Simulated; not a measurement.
# Two states of CrF$_{3}$

```xyz
8
Lattice="2.4584 1.4194 4.4632 -2.4584 1.4194 4.4632 0.0000 -2.8387 4.4632" Properties=species:S:1:pos:R:3 pbc="T T T"
Cr    0.0000    0.0000    0.0000
Cr    0.0000    0.0000    6.6948
F     0.6579    1.4194    7.8106
F    -1.5582   -0.1400    7.8106
F     0.9003   -1.2794    7.8106
F    -0.6579   -1.4194    5.5790
F     1.5582    0.1400    5.5790
F    -0.9003    1.2794    5.5790
```

Method: r2SCAN; PAW, plane waves to 500 eV, 5×5×5 Γ-centred mesh, methfessel-paxton occupations (width 0.0117 eV), atoms fixed.

State A: Cr1 up, Cr2 down (collinear spin). State B: Cr1 up, Cr2 up (collinear spin).

Question: Which state is lower, and how do they differ?

Answer: State A is lower by 2.0 meV an atom at zero smearing.

```tsv
state	free energy (meV/atom)	largest moment in a small sphere (μB)	net moment (μB/cell)	gap on mesh (eV)	pressure (GPa)	largest force (eV/Å)
A	0.0	2.39	0.00	3.01	-2.8	0.17
B	2.0	2.43	6.00	2.35	-2.4	0.12
```

Origin: a database entry at a rescaled volume. Caveats: an odd or shifted mesh can miss the band edges, so this level's true gap may be smaller.

Of two timed runs behind this (inputs of 8 atoms), the shorter took 85 s of wall time and the longer 1.9 min, on one thread (processor not recorded). The program was a development build.
